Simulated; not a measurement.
# Co3Mo (P6_3/mmc): notebook

One crystal, Co3Mo, is run at these levels: LDA, r2SCAN; tasks: relaxation of cell and atoms.

Program: an electronic-structure code. These are calculated values, not measurements. Logs are shortened: lines on timing, memory, paths and dates and some standing lists are left out, and cuts for length are marked.

**1. The crystal as given**

It takes space group P6_3/mmc (No. 194, hexagonal). Conventional cell: a = 5.125 Å, b = 5.125 Å, c = 4.112 Å, α = 90.00°, β = 90.00°, γ = 120.00°. Mo (site symmetry -6m2) is surrounded by 12 Co at 2.55 to 2.56 Å. Co (site symmetry mm2) is surrounded by 8 Co at 2.50 to 2.62 Å and 4 Mo at 2.55 to 2.56 Å.

**2. Relaxation of cell and atoms, LDA, collinear spin, ferromagnetic start**

Contents of input.yaml:

```yaml
crystal:
  lattice:
    - [5.1245, 0.0, 0.0]
    - [-2.56225, 4.4379471817, 0.0]
    - [0.0, 0.0, 4.1125]
  atoms:
    - { symbol: Mo, position: [0.6666666667, 0.3333333333, 0.75], spin: 1.0 }
    - { symbol: Mo, position: [0.3333333333, 0.6666666667, 0.25], spin: 1.0 }
    - { symbol: Co, position: [0.6745999999, 0.8372999999, 0.75], spin: 2.0 }
    - { symbol: Co, position: [0.8372999999, 0.1627000001, 0.25], spin: 2.0 }
    - { symbol: Co, position: [0.1627000001, 0.3254000001, 0.75], spin: 2.0 }
    - { symbol: Co, position: [0.3254000001, 0.1627000001, 0.25], spin: 2.0 }
    - { symbol: Co, position: [0.1627000001, 0.8372999999, 0.75], spin: 2.0 }
    - { symbol: Co, position: [0.8372999999, 0.6745999999, 0.25], spin: 2.0 }
hamiltonian:
  xc: lda
  pseudopotentials: { kind: paw }
magnetization:
  spin_polarized: true
kpoints:
  mp_grid: { grid: [6, 6, 7] }
scf:
  occupations: { method: fermi_dirac, width: 0.05 }
output:
  forces: true
  stress: true
  eigenvalues: true
  write_density: true
  write_potential: true
  elf: true
  volumetric_format: npy
relax:
  f_tol: 0.01
  max_steps: 40
  cell: { stress_tol: 0.05 }
```

Potentials or basis: built-in PAW.

Run with:

```bash
> dft run input.yaml --threads 4 --pin off --max-ram 11264MiB --backend cpu --events-out ev --progress --plain --runs-dir out
```

Log:

```text
Warning: RAYON_NUM_THREADS=4 ignored (pool sized by the plan → 4); use --threads N
Engine: dft, x86_64-unknown-linux-gnu
Pseudopotentials: kind: paw
Pseudopotential: Mo, paw, valence charge 14, recommended cutoff 420 eV (normal), Mo.paw
Pseudopotential: Co, paw, valence charge 17, recommended cutoff 420 eV (normal), Co.paw
Functional definition: SPW92
  exchange = slater_x
  correlation = pw_c
Crystal: 8 atoms, lattice volume = 93.528 Å³
Basis set: ecut = 420 eV, 1843 PW (Γ)
Bands: 87, of which v1, the nominal top of the filled ones, is band 65 counted from 1 (64 counted from 0)
Symmetry: 24 space group operations
Space group: P63/mmc (ITA 194), of the structure as read, at distance tolerance 4.5e-5 Å
Magnetic group: BNS 194.263 (UNI 1493), of the structure as read, at distance tolerance 4.5e-5 Å
k-points: 28 of 252
Non-local potential: Mo, projectors of the file, l = 0: 3, l = 1: 2, l = 2: 2, l = 3: 1
Non-local potential: Co, projectors of the file, l = 0: 3, l = 1: 2, l = 2: 3, l = 3: 1
PAW form: soft (Blöchl's): semilocal exchange-correlation on the pseudo side does not see the compensation charge
PAW frozen core: Mo, regenerated for the run's functional, and the local potential with it (the file was generated under x = pbe(κ = 0.804, μ = 0.2195149727645171), c = pbe(β = 0.06672455060314922))
PAW frozen core: Co, regenerated for the run's functional, and the local potential with it (the file was generated under x = pbe(κ = 0.804, μ = 0.2195149727645171), c = pbe(β = 0.06672455060314922))
PAW one-centre angular grid: Mo, 590 points (default); XC on 64 Gauss nodes
PAW one-centre angular grid: Co, 590 points (default); XC on 64 Gauss nodes
Initial density: superposition of atomic densities (chi_scale 0.1, normalization cell)
Starting moments: Σ|m| = 14 μB on 8 of 8 sites
Initial wavefunctions: pseudopotential atomic-orbital guess
Functional: x = slater, c = lda
SCF iter   1: F=—  HF=-40060.098236 eV  |F-HF|=—  |Δ(HF+E_count)|=         —  Δρ=9.89e-2 (↑9.89e-2 ↓4.94e-2)  dr2=1.29e1  dr2_m=1.30e0  M=9.220 μB ∫|m|=9.589 μB  β_m=0.30  ethr=3.10e-3  ⟨swp⟩=5.2  Hψ=15262  notcnv=0  defer=79
Mixer restart at iter 1: flushing history
preconditioner: auto → Kerker (q_TF=auto, 2.882 Å⁻¹)  [metal: Δε(μ)=0.009 eV  Ē_g=12.413 eV  σ=0.050 eV  W_gap=0.04  n_scr=32 (ndim 8)  ℏωp=33.9 eV  f_vac=0.000  D(μ)=11.26/eV (n_scr^D=150)]
spin=Collinear: Kerker preconditioning applied to the charge; magnetization (m = ρ↑ − ρ↓) channel mixes plain (no charge-response kernel on spin).
SCF iter   2: F=—  HF=-40056.699381 eV  |F-HF|=—  |Δ(HF+E_count)|=    3.40e0  Δρ=5.66e-2 (↑5.66e-2 ↓4.09e-2)  dr2=6.14e0  dr2_m=1.20e0  M=8.431 μB ∫|m|=8.909 μB  β_m=0.44  ethr=3.10e-3  ⟨swp⟩=2.0  Hψ=7828  notcnv=0  defer=530
SCF iter   3: F=—  HF=-40059.053317 eV  |F-HF|=—  |Δ(HF+E_count)|=    2.35e0  Δρ=5.19e-2 (↑4.41e-2 ↓5.19e-2)  dr2=3.75e0  dr2_m=1.52e0  M=6.990 μB ∫|m|=7.831 μB  β_m=0.48  ethr=3.10e-3  ⟨swp⟩=2.0  Hψ=5635  notcnv=0  defer=530
SCF iter   4: F=—  HF=-40061.483266 eV  |F-HF|=—  |Δ(HF+E_count)|=    2.43e0  Δρ=4.75e-2 (↑3.10e-2 ↓4.75e-2)  dr2=1.63e0  dr2_m=1.15e0  M=5.083 μB ∫|m|=6.635 μB  β_m=0.25  ethr=2.89e-3  ⟨swp⟩=2.0  Hψ=6038  notcnv=0  defer=533
SCF iter   5: F=—  HF=-40062.433731 eV  |F-HF|=—  |Δ(HF+E_count)|=   9.50e-1  Δρ=3.94e-2 (↑3.94e-2 ↓1.76e-2)  dr2=5.17e-1  dr2_m=6.29e-1  M=4.175 μB ∫|m|=5.856 μB  β_m=0.78  ethr=1.25e-3  ⟨swp⟩=2.2  Hψ=6853  notcnv=0  defer=500
SCF iter   6: F=—  HF=-40062.983713 eV  |F-HF|=—  |Δ(HF+E_count)|=   5.50e-1  Δρ=1.63e-2 (↑8.73e-3 ↓1.63e-2)  dr2=4.28e-2  dr2_m=1.25e-1  M=2.348 μB ∫|m|=4.088 μB  β_m=0.89  ethr=3.98e-4  ⟨swp⟩=2.1  Hψ=6940  notcnv=0  defer=508
[... 175 lines left out ...]
Free energy (F): -40063.636289 eV
Harris-Foulkes:  -40063.636289 eV  (|F-HF|=7.28e-12)
Internal energy: -40063.562192 eV  (E = F + TS)
E sigma→0 (E₀):  -40063.599241 eV
Entropy (-TS):   -0.074097 eV (-9.262 meV/atom)
Fermi energy:    21.752621 eV
--- Per-component energies (eV) ---
  E_band       = -1242.907581
  E_kinetic    = 3641.983841
  E_local      = -18283.763134  (includes V_loc(G=0)·N_el)
  E_nonlocal   = 3043.074068
  E_hartree    = 7645.541816
  E_xc         = -1323.380060
  E_vxc        = -1701.869003  (∫ρ·V_xc dr)
  E_paw        = -14893.466067  (= ΣΔE_a)
  E_vpaw       = -3233.417055  (= ΣTr[D̂ρ^β])
  E_aug_tail   = 0.000223  (compensation charges beyond the density's cutoff)
  E_ewald      = -19897.008014
  E_core_change = 3.455136  (= ΣΔE_core)
  E_smearing   = -0.074097  (= −TS)
  E_closure    = -0.000000  (closes the sum)
  Σ components = -40063.636289   (vs F -40063.636289, Δ=0.00e0)
--- Forces (eV/Å), atoms counted from 1 ---
  atom   1  Mo     0.00000000    -0.00000000    -0.00000000
  atom   2  Mo     0.00000000     0.00000000     0.00000000
  atom   3  Co    -0.00010667    -0.00006159     0.00000000
  atom   4  Co    -0.00010667     0.00006159    -0.00000000
  atom   5  Co     0.00000000     0.00012318     0.00000000
  atom   6  Co     0.00010667     0.00006159    -0.00000000
  atom   7  Co     0.00010667    -0.00006159     0.00000000
  atom   8  Co     0.00000000    -0.00012318     0.00000000
  max |Σ_I F_I| component: 2.43e-17 eV/Å
--- Stress (GPa, compression-positive) ---
       -0.000651       0.000000       0.000000
        0.000000      -0.000651       0.000000
        0.000000       0.000000       0.005540
  P = ⅓ Tr σ = 0.0014 GPa (0.014 kbar)
--- Band table (eV; the first three rows and the last of 56) ---
  k-point 0 ↑: bands = ["-72.5959", "-72.5528", "-72.5528", "-72.5445", "-72.5278", "-72.5278", "-39.3342", "-39.3191", "-36.4472", "-36.3830", "-36.3435", "-36.3435", "-36.3425", "-36.3425", "-36.3179", "-36.3133", "-36.3133", "-36.2598", "-36.2027", "-36.2027", "-36.1616", "-36.1568", "-36.1215", "-36.1215", "-36.1178", "-36.1178", "-13.5612", "-13.5612", "-13.5079", "-13.4915", "-13.4915", "-13.4414", "12.7505", "16.0068", "16.5054", "16.5054", "16.5338", "16.5338", "16.8070", "16.8070", "16.9844", "17.6918", "17.7154", "19.2726", "19.3867", "19.6143", "19.6143", "19.6840", "19.6840", "19.7483", "19.7483", "19.9009", "19.9340", "19.9340", "20.2282", "20.2282", "20.2416", "20.2598", "20.2598", "20.6184", "20.6401", "20.6401", "21.8347", "22.0037", "22.0170", "22.3726", "23.0402", "23.0402", "23.0536", "23.0536", "23.0754", "23.0754", "23.7260", "23.7260", "25.4747", "25.4747", "26.0577", "27.3257", "27.3257", "27.7738", "31.5643", "32.3213", "32.3213", "32.5646", "32.5646", "34.2126", "34.5669"]
  k-point 1 ↑: bands = ["-72.5934", "-72.5516", "-72.5516", "-72.5470", "-72.5290", "-72.5290", "-39.3339", "-39.3205", "-36.4350", "-36.3848", "-36.3793", "-36.3793", "-36.3281", "-36.3281", "-36.3181", "-36.2980", "-36.2980", "-36.2549", "-36.1963", "-36.1963", "-36.1665", "-36.1655", "-36.1214", "-36.1214", "-36.1184", "-36.1184", "-13.5570", "-13.5570", "-13.5084", "-13.4941", "-13.4941", "-13.4488", "12.9860", "16.0075", "16.1017", "16.1017", "16.5290", "16.5290", "17.0978", "17.3610", "17.4295", "17.4295", "18.2180", "18.7432", "18.7432", "18.7848", "19.4893", "19.6795", "19.6795", "19.7372", "19.7372", "19.7470", "20.1308", "20.1308", "20.2267", "20.2267", "20.6199", "20.7981", "20.7981", "20.9819", "20.9967", "20.9967", "21.6897", "21.8035", "21.8742", "22.0087", "22.9937", "22.9937", "23.0585", "23.0585", "23.1367", "23.1367", "23.4855", "23.4855", "25.1482", "25.1482", "25.7407", "27.1728", "27.1728", "27.6510", "32.0963", "32.3439", "32.3439", "32.4465", "32.4465", "33.4669", "33.8481"]
  k-point 2 ↑: bands = ["-72.5863", "-72.5542", "-72.5481", "-72.5481", "-72.5325", "-72.5325", "-39.3329", "-39.3240", "-36.4086", "-36.4002", "-36.4002", "-36.3881", "-36.3586", "-36.3586", "-36.3115", "-36.2526", "-36.2526", "-36.2414", "-36.1919", "-36.1886", "-36.1886", "-36.1802", "-36.1217", "-36.1217", "-36.1198", "-36.1198", "-13.5455", "-13.5455", "-13.5079", "-13.5019", "-13.5019", "-13.4670", "13.6524", "15.8420", "15.8420", "15.9345", "16.4757", "16.4757", "17.2063", "17.3742", "18.0737", "18.0737", "18.0827", "18.0827", "18.1891", "18.6073", "19.5356", "19.5972", "19.5972", "19.7873", "19.9322", "19.9322", "20.1115", "20.1115", "20.3363", "20.3363", "20.3615", "20.9509", "21.0740", "21.0740", "21.3823", "21.8218", "21.8218", "21.8778", "21.9851", "22.1533", "22.7620", "22.7620", "22.8192", "22.8192", "23.2253", "23.2253", "23.5292", "23.5292", "24.4018", "24.4018", "24.8208", "26.6589", "26.6589", "26.7428", "32.1159", "32.1159", "32.1239", "32.5226", "32.5226", "32.6072", "34.4130"]
  k-point 27 ↓: bands = ["-72.5665", "-72.5551", "-72.5504", "-72.5504", "-72.5395", "-72.5395", "-39.3382", "-39.3382", "-36.3782", "-36.3782", "-36.3634", "-36.3603", "-36.3603", "-36.3378", "-36.2560", "-36.2525", "-36.2149", "-36.2132", "-36.2132", "-36.2102", "-36.2040", "-36.2040", "-36.1785", "-36.1785", "-36.1379", "-36.1379", "-13.5672", "-13.5672", "-13.5497", "-13.5282", "-13.4654", "-13.4654", "16.1134", "16.6373", "16.6373", "16.7294", "17.1802", "17.1802", "17.8073", "17.9102", "18.2074", "18.2074", "18.5045", "18.5045", "18.5728", "18.7530", "18.7986", "18.7986", "19.1566", "19.1566", "19.2194", "19.2861", "19.2861", "19.3004", "19.6987", "19.6987", "20.3581", "20.4379", "20.4379", "20.6627", "20.6969", "20.7219", "20.7219", "20.9625", "21.6853", "21.6853", "22.3362", "22.3362", "22.5389", "22.5389", "22.8880", "22.9962", "23.4160", "23.4160", "23.6885", "24.6796", "24.6796", "24.8166", "29.5286", "29.5286", "31.0590", "32.4142", "32.5551", "32.5551", "36.1552", "36.1552", "36.5419"]
--- Relaxed structure (6 steps of the walk, 6 accepted, 2 SCFs on fresh bases) ---
  F+E_penalty+E_count = -40063.63628928 eV   max|allowed force component| = 1.232e-4 eV/Å   (the final SCF, on the basis selected at the relaxed cell)
  cell:  # Å, volume = 86.2526 Å³
    - [4.995886408519754, -2.321479054418025e-33, 0.0]
    - [-2.497943204259877, 4.326564544199509, 0.0]
    - [0.0, 0.0, 3.9904009929910824]
  atoms:
    - { symbol: Mo, position: [0.6666666666666667, 0.3333333333333333, 0.7499999999999999] }
    - { symbol: Mo, position: [0.3333333333333333, 0.6666666666666667, 0.25] }
    - { symbol: Co, position: [0.677145095544067, 0.8385725477720336, 0.7499999999999999] }
    - { symbol: Co, position: [0.8385725477720336, 0.1614274522279665, 0.25] }
    - { symbol: Co, position: [0.1614274522279665, 0.322854904455933, 0.7499999999999999] }
    - { symbol: Co, position: [0.3228549044559331, 0.1614274522279665, 0.25] }
    - { symbol: Co, position: [0.16142745222796656, 0.8385725477720336, 0.7499999999999999] }
    - { symbol: Co, position: [0.8385725477720335, 0.677145095544067, 0.25] }
```

Run time: 5.4 min. Hardware: 4 threads of Intel Xeon at 2.50GHz (Skylake/Cascade Lake), shared host; peak memory 0.79 GiB.

What came out:

- Free energy: -40063.6363 eV
- Relaxed volume: 10.78 Å³/atom
- Relaxed cell: a = 4.996 Å, b = 4.996 Å, c = 3.990 Å, α = 90.00°, β = 90.00°, γ = 120.00°
- Space group after relaxing (to 0.05 Å): P6_3/mmc (No. 194)
- Energy gained by relaxing: 65.1 meV/atom
- Ionic steps: 8
- Pressure after relaxing: 0.0 GPa
- Band gap on the k mesh: none (metal or under the smearing width)
- Net moment: 0.00 μB per cell
- Absolute moment: 0.00 μB per cell

The path:
| step | energy change (eV) | largest force (eV/Å) | volume (Å³) |
| --- | --- | --- | --- |
| 1 | 0.0000 | 0.1062 | 93.53 |
| 2 | -0.5064 | 0.2853 | 86.93 |
| 3 | -0.5246 | 0.1177 | 86.24 |
| 4 | -0.5268 | 0.0028 | 86.30 |
| 5 | -0.5268 | 0.0002 | 86.30 |
| 6 | -0.5210 | 0.0006 | 86.30 |
| 7 | -0.5211 | 0.0002 | 86.25 |
| 8 | -0.5210 | 0.0001 | 86.25 |

Final structure:
```
CELL_PARAMETERS angstrom
4.99589 0.00000 0.00000
-2.49794 4.32656 0.00000
0.00000 0.00000 3.99040
ATOMIC_POSITIONS crystal
Mo 0.66667 0.33333 0.75000
Mo 0.33333 0.66667 0.25000
Co 0.67715 0.83857 0.75000
Co 0.83857 0.16143 0.25000
Co 0.16143 0.32285 0.75000
Co 0.32285 0.16143 0.25000
Co 0.16143 0.83857 0.75000
Co 0.83857 0.67715 0.25000
```

Levels at points of the mesh, in eV from the Fermi level:
Spin up:
```
            k point  band 63  band 64  band 65  band 66  band 67  band 68
 (0.00, 0.00, 0.00)     0.08     0.25     0.26     0.62     1.29     1.29
(0.00, -0.50, 0.00)    -0.84    -0.79    -0.25     0.10     0.14     0.49
```
Spin down:
| k point | band 61 | band 62 | band 63 | band 64 | band 65 | band 66 | band 67 | band 68 | band 69 | band 70 |
| --- | --- | --- | --- | --- | --- | --- | --- | --- | --- | --- |
| (0.00, 0.00, 0.00) | -1.11 | -1.11 | 0.08 | 0.25 | 0.26 | 0.62 | 1.29 | 1.29 | 1.30 | 1.30 |
| (0.00, -0.50, 0.00) | -1.10 | -1.06 | -0.84 | -0.79 | -0.25 | 0.10 | 0.14 | 0.49 | 0.61 | 0.69 |

Caveat: the starting moments collapsed, and a magnetic state may lie lower; the plane-wave basis is chosen anew once the cell has moved, so the energies of steps on either side of that aren't comparable; the PAW data sets come from PBE, with cores solved anew for the run's functional, which leaves a small shift of forces and pressure; the starting moments weren't kept. Zero-point motion and thermal expansion aren't in these numbers.

**3. Relaxation of cell and atoms, r2SCAN, collinear spin, ferromagnetic start**

Edit input.yaml of step 2 so:

```diff
@@ -15,3 +15,3 @@
 hamiltonian:
-  xc: lda
+  xc: r2scan
   pseudopotentials: { kind: paw }
@@ -27,6 +27,2 @@
   eigenvalues: true
-  write_density: true
-  write_potential: true
-  elf: true
-  volumetric_format: npy
 relax:
```

Potentials or basis: built-in PAW.

Run with:

```bash
> dft run input.yaml --threads 4 --pin off --max-ram 11264MiB --backend cpu --events-out ev --progress --plain --runs-dir out
```

Wall time 6.6 min (4 threads of Intel Xeon at 2.50GHz (Skylake/Cascade Lake), shared host); peak memory 1.1 GiB.

The run converged. Its results:

```yaml
Free_energy: -40723.5051 eV
Relaxed_volume: 11.33 Å³/atom
Relaxed_cell: a = 5.047 Å, b = 5.047 Å, c = 4.110 Å, α = 90.00°, β = 90.00°, γ = 120.00°
Space_group_after_relaxing_to_0.05_Å: P6_3/mmc (No. 194)
Energy_gained_by_relaxing: 10.9 meV/atom
Ionic_steps: 6
Pressure_after_relaxing: 0.0 GPa
Band_gap_on_the_k_mesh: none (metal or under the smearing width)
Net_moment: 3.78 μB per cell
Absolute_moment: 6.22 μB per cell
Site_moments: Mo -0.28; Co +0.82 μB
```

The path:
```tsv
step	energy change (eV)	largest force (eV/Å)	volume (Å³)
1	0.0000	0.0836	93.53
2	-0.0872	0.0542	90.97
3	-0.0889	0.0342	90.69
4	-0.0892	0.0065	90.67
5	-0.0892	0.0000	90.67
6	-0.0873	0.0001	90.67
```

Final structure:
```cif
data_structure
_symmetry_space_group_name_H-M 'P 1'
_symmetry_Int_Tables_number 1
_cell_length_a 5.0470
_cell_length_b 5.0470
_cell_length_c 4.1101
_cell_angle_alpha 90.000
_cell_angle_beta 90.000
_cell_angle_gamma 120.000
_cell_volume 90.67
loop_
_atom_site_label
_atom_site_type_symbol
_atom_site_fract_x
_atom_site_fract_y
_atom_site_fract_z
_atom_site_occupancy
Mo1 Mo 0.66667 0.33333 0.75000 1
Mo2 Mo 0.33333 0.66667 0.25000 1
Co1 Co 0.67399 0.83699 0.75000 1
Co2 Co 0.83699 0.16301 0.25000 1
Co3 Co 0.16301 0.32601 0.75000 1
Co4 Co 0.32601 0.16301 0.25000 1
Co5 Co 0.16301 0.83699 0.75000 1
Co6 Co 0.83699 0.67399 0.25000 1
```

Levels at points of the mesh, in eV from the Fermi level:
Spin up:
| k point | band 63 | band 64 | band 65 | band 66 | band 67 | band 68 | band 69 | band 70 |
| --- | --- | --- | --- | --- | --- | --- | --- | --- |
| (0.00, 0.00, 0.00) | -0.67 | -0.62 | -0.47 | 0.32 | 0.84 | 0.84 | 0.93 | 0.93 |
| (0.00, -0.50, 0.00) | -1.36 | -1.31 | -0.80 | -0.77 | -0.23 | 0.12 | 0.18 | 0.47 |
Spin down:
| k point | band 60 | band 61 | band 62 | band 63 | band 64 | band 65 | band 66 | band 67 |
| --- | --- | --- | --- | --- | --- | --- | --- | --- |
| (0.00, 0.00, 0.00) | -0.76 | -0.58 | -0.58 | 0.08 | 0.90 | 1.05 | 1.13 | 1.53 |
| (0.00, -0.50, 0.00) | -0.96 | -0.75 | -0.58 | -0.32 | -0.06 | 0.35 | 0.38 | 0.84 |

Caveat: the magnetic or orbital state may not be the lowest; the plane-wave basis is chosen anew once the cell has moved, so the energies of steps on either side of that aren't comparable; the PAW data sets come from PBE, with cores solved anew for the run's functional, which leaves a small shift of forces and pressure; the starting moments weren't kept.
